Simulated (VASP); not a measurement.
# SiO2 (P3_121) in VASP: further runs

Runs on SiO2. Level: PBE. Tasks: relaxation of cell and atoms, atomic charges, electron localisation function.

Program: VASP 6.6.1. These are calculated values, not measurements. Logs are shortened: lines on timing, memory, paths and dates and some standing lists are left out, and cuts for length are marked.

**1. The structure**

The structure is trigonal, space group P3_121 (No. 152). The conventional cell has a = 4.915 Å, b = 4.915 Å, c = 5.431 Å, α = 90.00°, β = 90.00°, γ = 120.00°. Si (site symmetry 2) has 4 O at 1.61 to 1.62 Å as nearest neighbours. O (site symmetry 1) is surrounded by 2 Si at 1.61 to 1.62 Å.

The cell comes from a database or a generator and needn't be the stable form of this composition.

**2. Relaxation of cell and atoms, PBE**

Input file INCAR:

```
SYSTEM = SiO2
PREC     = Accurate       ! precision mode
ENCUT    = 600            ! plane-wave cutoff, eV
EDIFF    = 1E-6           ! SCF threshold, eV
ISMEAR   = 0              ! smearing method
SIGMA    = 0.02           ! smearing width, eV
LREAL    = .False.        ! projectors in reciprocal space
LASPH    = .True.         ! aspherical terms in the spheres
NELM     = 60             ! most SCF steps
ALGO     = Fast           ! electronic algorithm
ISIF     = 3              ! what is computed and relaxed
LWAVE    = .False.        ! write WAVECAR
LCHARG   = .False.        ! write CHGCAR
GGA      = PE             ! functional
IBRION   = 2              ! ionic algorithm
NSW      = 60             ! ionic steps
EDIFFG   = -0.005         ! ionic threshold
KPAR     = 4
```

Input file KPOINTS:

```
Automatic mesh
0
Gamma
  6 6 4
  0 0 0
```

Input file POSCAR:

```
SiO2
1.0
    4.9149661767      0.0000000000      0.0000000000
   -2.4574830884      4.2564855678      0.0000000000
    0.0000000000      0.0000000000      5.4313011400
Si O
3 6
Direct
    0.4689114100      0.0000000000      0.3333333333
    0.0000000000      0.4689114100      0.6666666667
    0.5310885900      0.5310885900      0.0000000000
    0.8558288200      0.5866057100      0.8817756867
    0.7307768900      0.1441711800      0.5484423533
    0.4133942900      0.2692231100      0.2151090200
    0.1441711800      0.7307768900      0.4515576467
    0.5866057100      0.8558288200      0.1182243133
    0.2692231100      0.4133942900      0.7848909800
```

Potentials or basis: VASP PAW PBE potentials, release 64 (Si, O).

The run is started by

```bash
cat potpaw_PBE.64/Si/POTCAR potpaw_PBE.64/O/POTCAR > POTCAR
mpirun -np 4 vasp_std > vasp.out
```

OUTCAR:

```text
SYSTEM = SiO2
   PREC = Accurate
   ENCUT = 600
   EDIFF = 1E-6
   ISMEAR = 0
   LREAL = .False.
   LASPH = .True.
   NELM = 60
   ISIF = 3
   GGA = PE
   IBRION = 2
   NSW = 60
   EDIFFG = -0.005

 ion  position               nearest neighbor table
   1  0.469  0.000  0.333-   6 1.61   7 1.61   5 1.62   8 1.62   3 3.06   3 3.06   2 3.06   2 3.06

   2  0.000  0.469  0.667-   9 1.61   5 1.61   4 1.62   7 1.62   3 3.06   3 3.06   1 3.06   1 3.06

   3  0.531  0.531  0.000-   4 1.61   8 1.61   9 1.62   6 1.62   2 3.06   2 3.06   1 3.06   1 3.06

   4  0.856  0.587  0.882-   3 1.61   2 1.62
   5  0.731  0.144  0.548-   2 1.61   1 1.62
   6  0.413  0.269  0.215-   1 1.61   3 1.62
   7  0.144  0.731  0.452-   1 1.61   2 1.62
   8  0.587  0.856  0.118-   3 1.61   1 1.62
   9  0.269  0.413  0.785-   2 1.61   3 1.62

  LATTYP: Found a hexagonal cell.
 ALAT       =     4.9149661767
 C/A-ratio  =     1.1050536148

  Lattice vectors:

 A1 = (   4.9149661767,   0.0000000000,   0.0000000000)
 A2 = (  -2.4574830884,   4.2564855678,   0.0000000000)
 A3 = (   0.0000000000,   0.0000000000,   5.4313011400)

Analysis of symmetry for initial positions (statically):
=====================================================================
 Subroutine PRICEL returns:
 Original cell was already a primitive cell.

 Routine SETGRP: Setting up the symmetry group for a
 hexagonal supercell.

 Subroutine GETGRP returns: Found  6 space group operations
 (whereof  2 operations were pure point group operations)
 out of a pool of 24 trial point group operations.

The static configuration has the point symmetry C_2 .
 The point group associated with its full space group is D_3 .

Analysis of symmetry for dynamics (positions and initial velocities):
=====================================================================
 Subroutine PRICEL returns:
 Original cell was already a primitive cell.

 Routine SETGRP: Setting up the symmetry group for a
 hexagonal supercell.

 Subroutine GETGRP returns: Found  6 space group operations
 (whereof  2 operations were pure point group operations)
 out of a pool of 24 trial point group operations.

The dynamic configuration has the point symmetry C_2 .
 The point group associated with its full space group is D_3 .

 Subroutine INISYM returns: Found  6 space group operations
 (whereof  2 operations are pure point group operations),
 and found     1 'primitive' translations

----------------------------------------------------------------------------------------

                                     Primitive cell

  volume of cell :     113.6254

  direct lattice vectors                    reciprocal lattice vectors
     4.914966177  0.000000000  0.000000000     0.203460200  0.117467801  0.000000000
    -2.457483088  4.256485568  0.000000000     0.000000000  0.234935602  0.000000000
     0.000000000  0.000000000  5.431301140     0.000000000  0.000000000  0.184117944

  length of vectors
     4.914966177  4.914966177  5.431301140     0.234935602  0.234935602  0.184117944

  position of ions in fractional coordinates (direct lattice)
     0.468911410  0.000000000  0.333333333
     0.000000000  0.468911410  0.666666667
     0.531088590  0.531088590  0.000000000
     0.855828820  0.586605710  0.881775687
     0.730776890  0.144171180  0.548442353
     0.413394290  0.269223110  0.215109020
     0.144171180  0.730776890  0.451557647
     0.586605710  0.855828820  0.118224313
     0.269223110  0.413394290  0.784890980

  ion indices of the primitive-cell ions
   primitive index   ion index
                 1           1
                 2           2
                 3           3
                 4           4
                 5           5
                 6           6
                 7           7
                 8           8
                 9           9

----------------------------------------------------------------------------------------

 KPOINTS: Automatic mesh

Automatic generation of k-mesh.
 Grid dimensions read from file:
 generate k-points for:    6    6    4

 Generating k-lattice:

  Cartesian coordinates                     Fractional coordinates (reciprocal lattice)
     0.033910033  0.019577967  0.000000000     0.166666667 -0.000000000  0.000000000
     0.000000000  0.039155934  0.000000000     0.000000000  0.166666667  0.000000000
     0.000000000  0.000000000  0.046029486     0.000000000  0.000000000  0.250000000

  Length of vectors
     0.039155934  0.039155934  0.046029486

  Shift w.r.t. Gamma in fractional coordinates (k-lattice)
     0.000000000  0.000000000  0.000000000

 Subroutine IBZKPT returns following result:
 ===========================================

 Found     24 irreducible k-points:

 Following reciprocal coordinates:
            Coordinates               Weight
  0.000000  0.000000  0.000000      1.000000
  0.166667 -0.000000  0.000000      6.000000
  0.333333 -0.000000  0.000000      6.000000
  0.500000 -0.000000  0.000000      3.000000
  0.166667  0.166667  0.000000      6.000000
  0.333333  0.166667  0.000000     12.000000
[... 16 lines left out ...]
  0.333333  0.166667  0.500000     12.000000
  0.333333  0.333333  0.500000      2.000000
   k-points           NKPTS =     24   k-points in BZ     NKDIM =     24   number of bands    NBANDS=     29
   number of dos      NEDOS =    301   number of ions     NIONS =      9
   total plane-waves  NPLWV =  76800
   dimension x,y,z NGX =    40 NGY =   40 NGZ =   48
   dimension x,y,z NGXF=    80 NGYF=   80 NGZF=   96
   ions per type =               3   6
   NGX,Y,Z   is equivalent  to a cutoff of  13.53, 13.53, 14.69 a.u.
   NGXF,Y,Z  is equivalent  to a cutoff of  27.06, 27.06, 29.38 a.u.
 SYSTEM =  SiO2
   PREC   = accura    normal or accurate (medium, high low for compatibility)
   ISTART =      0    job   : 0-new  1-cont  2-samecut
   ICHARG =      2    charge: 1-file 2-atom 10-const
   ISPIN  =      1    spin polarized calculation?
   LNONCOLLINEAR =      F non collinear calculations
   LSORBIT =      F    spin-orbit coupling
   LASPH  =      T    aspherical Exc in radial PAW
   ENCUT  =  600.0 eV  44.10 Ry    6.64 a.u.   9.82  9.82 10.85*2*pi/ulx,y,z
   NELM   =     60;   NELMIN=  2; NELMDL= -5     # of ELM steps
   EDIFF  = 0.1E-05   stopping-criterion for ELM
   LREAL  =      F    real-space projection
   EDIFFG = -.5E-02   stopping-criterion for IOM
   NSW    =     60    number of steps for IOM
   IBRION =      2    ionic relax: 0-MD 1-quasi-New 2-CG
   NFREE  =      1    steps in history (QN), initial steepest desc. (CG)
   ISIF   =      3    stress and relaxation
   ISYM   =      2    0-nonsym 1-usesym 2-fastsym
   POTIM  = 0.5000    time-step for ionic-motion
   TEBEG  =    0.0;   TEEND  =   0.0 temperature during run
   PSTRESS=    0.0 pullay stress
   NELECT =      48.0000    total number of electrons
   NUPDOWN=      -1.0000    fix difference up-down
   EMIN   =  10.00;   EMAX   =-10.00  energy-range for DOS
   EFERMI =   0.00;   METHOD = LEGACY
   ISMEAR =     0;   SIGMA  =   0.02  broadening in eV -4-tet -1-fermi 0-gaus
   EFERMI_NEDOS =   21; number of points for ismear=-14 and -15
   IALGO  =     68    algorithm
   IMIX   =      4    mixing-type and parameters
     AMIX     =   0.40;   BMIX     =  1.00
     AMIX_MAG =   1.60;   BMIX_MAG =  1.00
  volume/ion in A,a.u.               =      12.63        85.20
  Fermi-wavevector in a.u.,A,eV,Ry     =   1.228372  2.321287 20.529814  1.508899
  Thomas-Fermi vector in A             =   2.363300
   LORBIT       =      0    0 simple, 1 ext, 2 COOP (PROOUT), +10 PAW based schemes
   GGA     = PE    functional components
   LHFCALC =     F    Hartree Fock is set to
   AEXX    =    0.0000 exact exchange contribution
   IVDW    =     0    specifies the selected vdW correction
   LEPSILON=     F    determine dielectric tensor
   LRPA    =     F    only Hartree local field effects (RPA)
 conjugate gradient relaxation of ions
 non-spin polarized calculation
 RMM-DIIS sequential band-by-band and
 Gauss-broadening in eV      SIGMA  =   0.02
  energy-cutoff  :      600.00
  volume of cell :      113.63
 maximum number of plane-waves:      3807
 NGX is ok and might be reduce to    40
   NGX = 19   NGY = 19   NGZ = 21

--------------------------------------- Ionic step        1  -------------------------------------------

 number of electron      48.0000007 magnetization

 Free energy of the ion-electron system (eV)
  ---------------------------------------------------
  ext. energy  EPLUGINS =         0.00000000
  ---------------------------------------------------
  free energy    TOTEN  =       -71.08579152 eV

  energy without entropy =      -71.08579152  energy(sigma->0) =      -71.08579152

------------------------ aborting loop because EDIFF is reached ----------------------------------------

  FORCE on cell =-STRESS in cart. coord.  units (eV):
  Direction    XX          YY          ZZ          XY          YZ          ZX
  --------------------------------------------------------------------------------------
  -------------------------------------------------------------------------------------
  Total        3.8735625      3.8735625      3.7498187     -0.0000000      0.0000000      0.0000000
  in kB       54.6192290     54.6192290     52.8743787     -0.0000000      0.0000000      0.0000000
  external PRESSURE =      54.0376122 kB  Pullay stress =       0.0000000 kB
[... 110 lines left out ...]
  FREE ENERGIE OF THE ION-ELECTRON SYSTEM (eV)
  ---------------------------------------------------
  free  energy   TOTEN  =       -71.1375625421 eV

  energy  without entropy=      -71.1375625421  energy(sigma->0) =      -71.13756254

 E-fermi :   1.0025     XC(G=0):  -9.0844

 val. band max:        0.8681412092   @ k =   0.3333   0.3333   0.0000
 cond. band min:       6.6059494890   @ k =   0.0000   0.0000   0.0000
 fundamental gap:      5.7378082797
 Fermi energy:         1.0025308012

 k-point     1 :       0.0000    0.0000    0.0000
  band No.  band energies     occupation
      1     -18.3880      2.00000
      2     -16.9279      2.00000
      3     -16.9279      2.00000
      4     -16.3004      2.00000
      5     -16.2798      2.00000
      6     -16.2798      2.00000
[... 757 lines left out ...]
     28      10.7144      0.00000
     29      10.7193      0.00000

[... ionic steps 4 to 28 ...]

--------------------------------------- Ionic step       29  -------------------------------------------

 number of electron      47.9999987 magnetization

------------------------ aborting loop because EDIFF is reached ----------------------------------------
[... 81 lines left out ...]
--------------------------------------- Ionic step       31  -------------------------------------------

 number of electron      47.9999987 magnetization

 Free energy of the ion-electron system (eV)
  ---------------------------------------------------
  ext. energy  EPLUGINS =         0.00000000
  ---------------------------------------------------
  free energy    TOTEN  =       -71.15204964 eV

  energy without entropy =      -71.15204964  energy(sigma->0) =      -71.15204964

 E-fermi :   0.8005     XC(G=0):  -8.9121

 val. band max:        0.6508301950   @ k =   0.3333   0.3333   0.0000
 cond. band min:       6.3403559666   @ k =   0.0000   0.0000   0.0000
 fundamental gap:      5.6895257717
 Fermi energy:         0.8005219299

 k-point     1 :       0.0000    0.0000    0.0000
  band No.  band energies     occupation
      1     -18.5957      2.00000
      2     -17.1544      2.00000
      3     -17.1544      2.00000
      4     -16.5567      2.00000
      5     -16.5176      2.00000
      6     -16.5176      2.00000
[... 793 lines left out ...]
  FREE ENERGIE OF THE ION-ELECTRON SYSTEM (eV)
  ---------------------------------------------------
  free  energy   TOTEN  =       -71.1520496380 eV

  energy  without entropy=      -71.1520496380  energy(sigma->0) =      -71.15204964

 reached required accuracy - stopping structural energy minimisation
```

Run time: 15 min. Hardware: 4 MPI ranks of Intel Xeon Platinum 8375C at 2.90GHz (Ice Lake), shared host; peak memory 0.32 GiB.

Results:

```
Free energy                            : -71.1520 eV
Relaxed volume                         : 13.33 Å³/atom
Relaxed cell                           : a = 5.016 Å, b = 5.016 Å, c = 5.506 Å, α = 90.00°, β = 90.00°, γ = 120.00°
Space group after relaxing (to 0.05 Å) : P3_121 (No. 152)
Energy gained by relaxing              : 7.4 meV/atom
Ionic steps                            : 31
Pressure after relaxing                : 0.0 GPa
Largest force after relaxing           : 0.005 eV/Å
Band gap on the k mesh                 : 5.69 eV, indirect (least direct gap 6.02 eV)
```

Forces on the atoms (eV/Å):
```
Si  -0.001  0.000  0.000
Si   0.001 -0.001  0.000
Si   0.001  0.001  0.000
O   -0.001  0.000 -0.005
O    0.001  0.000 -0.005
O    0.000 -0.001 -0.005
O    0.000  0.001  0.005
O    0.001  0.000  0.005
O   -0.001  0.000  0.005
```

Step by step:
| step | energy change (eV) | largest force (eV/Å) | pressure (GPa) | volume (Å³) |
| --- | --- | --- | --- | --- |
| 1 | 0.0000 | 0.2758 | 5.40 | 113.63 |
| 2 | 0.0506 | 0.4858 | -6.60 | 120.77 |
| 3 | -0.0518 | 0.0594 | 0.01 | 116.52 |
| 4 | -0.0518 | 0.0541 | 0.15 | 116.47 |
| 5 | -0.0528 | 0.0517 | 0.13 | 116.61 |
| 6 | -0.0550 | 0.0626 | 0.08 | 117.02 |
| 7 | -0.0565 | 0.1170 | -0.04 | 117.86 |
| 8 | -0.0570 | 0.0886 | -0.05 | 117.94 |
| 9 | -0.0574 | 0.0661 | -0.06 | 118.05 |
| 10 | -0.0575 | 0.0917 | -0.05 | 118.11 |
| 11 | -0.0579 | 0.0835 | -0.05 | 118.14 |
| 12 | -0.0591 | 0.0589 | -0.05 | 118.23 |
| 13 | -0.0611 | 0.0447 | -0.05 | 118.41 |
| 14 | -0.0627 | 0.0909 | -0.02 | 118.78 |
| 15 | -0.0634 | 0.0864 | 0.07 | 118.88 |
| 16 | -0.0634 | 0.0892 | 0.07 | 118.88 |
| 17 | -0.0641 | 0.0732 | 0.09 | 118.98 |
| 18 | -0.0650 | 0.0476 | 0.13 | 119.13 |
| 19 | -0.0656 | 0.0230 | 0.22 | 119.45 |
| 20 | -0.0658 | 0.0292 | -0.07 | 119.70 |
| 21 | -0.0658 | 0.0295 | -0.04 | 119.69 |
| 22 | -0.0660 | 0.0217 | 0.00 | 119.73 |
| 23 | -0.0662 | 0.0115 | 0.09 | 119.86 |
| 24 | -0.0662 | 0.0123 | -0.10 | 120.03 |
| 25 | -0.0662 | 0.0095 | -0.04 | 119.97 |
| 26 | -0.0662 | 0.0089 | 0.00 | 119.95 |
| 27 | -0.0662 | 0.0093 | -0.02 | 119.96 |
| 28 | -0.0662 | 0.0107 | -0.02 | 119.97 |
| 29 | -0.0662 | 0.0157 | -0.02 | 119.97 |
| 30 | -0.0662 | 0.0116 | -0.01 | 119.97 |
| 31 | -0.0663 | 0.0047 | 0.01 | 119.96 |

Final structure:
```yaml
crystal:
  lattice:
    - [5.01583, 0.00000, 0.00000]
    - [-2.50792, 4.34384, 0.00000]
    - [0.00000, 0.00000, 5.50600]
  atoms:
    - { symbol: Si, position: [0.47576, 0.00000, 0.33333] }
    - { symbol: Si, position: [0.00000, 0.47576, 0.66667] }
    - { symbol: Si, position: [0.52424, 0.52424, 0.00000] }
    - { symbol: O, position: [0.84252, 0.58537, 0.87304] }
    - { symbol: O, position: [0.74285, 0.15748, 0.53970] }
    - { symbol: O, position: [0.41463, 0.25715, 0.20637] }
    - { symbol: O, position: [0.15748, 0.74285, 0.46030] }
    - { symbol: O, position: [0.58537, 0.84252, 0.12696] }
    - { symbol: O, position: [0.25715, 0.41463, 0.79363] }
```

(Part 1 of 2 ends here.)
